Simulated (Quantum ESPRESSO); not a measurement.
Runs of Quantum ESPRESSO 7.5 on BaO. The structure is cubic, space group Fm-3m (No. 225). Conventional cell: a = 5.500 Å, b = 5.500 Å, c = 5.500 Å, α = 90.00°, β = 90.00°, γ = 90.00°. Ba (site symmetry m-3m) has 6 O at 2.75 Å as nearest neighbours. O (site symmetry m-3m) has 6 Ba at 2.75 Å as nearest neighbours. 

```csv
cell,k mesh,mesh quality,gap on the mesh (eV)
as given,6 × 6 × 6,not flagged,1.83
volume scaled by 1.04,4 × 4 × 4,coarse,1.97
volume scaled by 0.92,4 × 4 × 4,coarse,(b)
volume scaled by 0.96,4 × 4 × 4,coarse,(a)
volume scaled by 0.88,4 × 4 × 4,coarse,1.25
```

Alike in all rows: task single point; level PBEsol; potentials or basis PseudoDojo 0.4.1 SR PBEsol standard; no spin polarisation; cutoff (eV) 1143; smearing fixed.

Q: Estimate the missing entries.

A: (a) 1.67; (b) 1.47.

Caveats: some runs use coarse meshes; this release of the barium file is off; spin-orbit coupling is left out, which moves the levels of the heavy elements.

A k mesh can miss the band edges, and the runs leave out spin-orbit coupling on Ba.

Cost: 5 timed runs behind this (PBEsol single point; inputs of 2 atoms) needed 68 to 76 s of wall time each (median 71 s), on one thread of Arm Neoverse V1 or Intel Xeon 6975P-C (Granite Rapids). The hosts were shared, so the times are rough.
